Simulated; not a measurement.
## Ba2CdTe3: ¹³⁵Ba NMR of the central transition

Cell: a measured structure from the Crystallography Open Database (COD), its atoms then relaxed with PBE in this cell.

```cif
data_Ba2CdTe3
_symmetry_space_group_name_H-M 'Pnma'
_symmetry_Int_Tables_number 62
_cell_length_a 9.8405
_cell_length_b 4.7502
_cell_length_c 19.1008
_cell_angle_alpha 90.000
_cell_angle_beta 90.000
_cell_angle_gamma 90.000
loop_
_atom_site_label
_atom_site_type_symbol
_atom_site_symmetry_multiplicity
_atom_site_Wyckoff_symbol
_atom_site_fract_x
_atom_site_fract_y
_atom_site_fract_z
Ba1 Ba 4 c 0.0720 0.2500 0.7862
Ba5 Ba 4 c 0.2467 0.2500 0.0374
Cd Cd 4 c 0.1310 0.2500 0.3641
Te13 Te 4 c 0.0132 0.2500 0.5965
Te17 Te 4 c 0.1952 0.2500 0.2195
Te21 Te 4 c 0.3896 0.2500 0.4286
```

One atom of each set is listed.

Method: Kohn–Sham DFT, PBE, plane waves and PAW, scalar-relativistic, 420 eV cutoff, Γ-centred 3×6×2 k-points, Fermi–Dirac smearing 0.02 eV.

¹³⁵Ba has I = 3/2 and Q = 153.0 mb (Pyykkö 2018); at 18.8 T its Larmor frequency is ν₀ = 80.1 MHz (from the bare nuclear moment; shielding lowers the observed one by a per cent or two). Only the quadrupole interaction is simulated: positions count from each site's isotropic chemical shift, and shift anisotropy, dipolar and J coupling are left out.

Problem. What does the ¹³⁵Ba spectrum (static powder) show for each site?

Solution. 

```
site                               first shell  C_Q (MHz)     η  P_Q (MHz)  δ_QIS (ppm)  breadth (kHz)
 Ba1  7 Te at 3.54–3.67 Å, 4 Cd at 4.05–4.23 Å      -12.2  0.88       13.7         -733            439
 Ba5                       7 Te at 3.43–3.66 Å      -11.1  0.32       11.2         -493            256
```

δ_QIS = −(ν_Q²/30ν₀²)[I(I+1) − 3/4](1 + η²/3) × 10⁶ ppm with ν_Q = 3|C_Q|/[2I(2I−1)]; it falls as 1/B₀² in ppm, and the breadth as 1/B₀ in kHz.

Without spin–orbit coupling the gradients at and beside Te can be off by some per cent, at some sites by more.

The relaxation (4 steps) took 3.1 min of wall time (12 min of CPU time) and 5.2 GiB at its peak, on 4 threads of Arm Neoverse V2 (aarch64; 8 cores open to the job, memory cap 8.0 GiB, no GPU), a shared host with a load of 0.7 a core.
